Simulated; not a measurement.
Runs of the program on PdPt. The structure is trigonal, space group R-3m (No. 166). The conventional cell has a = 2.767 Å, b = 2.767 Å, c = 13.681 Å, α = 90.00°, β = 90.00°, γ = 120.00°. Around Pt (site symmetry -3m) lie 6 Pt at 2.77 Å and 6 Pd at 2.78 Å. Around Pd (site symmetry -3m) lie 6 Pd at 2.77 Å and 6 Pt at 2.78 Å. The cell comes from a database or a generator and needn't be the stable form of this composition.

```tsv
level	gap on the mesh (eV)	pressure (GPa)	relaxed volume (Å³/atom)
revPBE	none	0.0	15.66
BLYP	none	0.0	16.41
PBEsol	none	0.0	(b)
RPBE	none	0.0	(a)
LDA	none	0.0	14.41
```

Alike in all rows: task relaxation of cell and atoms; potentials or basis built-in PAW; no spin polarisation; cell relaxed; k mesh 11 × 11 × 11; cutoff (eV) 420; smearing fermi-dirac 0.05 eV.

Fill in the values left out.

(a) 15.76; (b) 14.74.

Caveats: the plane-wave basis is chosen anew once the cell has moved, so the energies of steps on either side of that aren't comparable; the PAW data sets come from PBE, with cores solved anew for the run's functional, which leaves a small shift of forces and pressure.

A k mesh can miss the band edges, and the runs leave out spin-orbit coupling on Pd, Pt.

A gap of «none» marks a metal or a gap under the smearing width.

Runs at the PBE level aren't shown here.

Wall times with 2 atoms in the input: BLYP cell relaxation, 14 s; revPBE cell relaxation, 14 s; RPBE cell relaxation, 14 s; PBEsol cell relaxation, 14 s; LDA cell relaxation, 16 s. They ran on 2 threads of Arm Neoverse V2. This isn't a like-for-like benchmark. The hosts were shared, and the program was a development build.
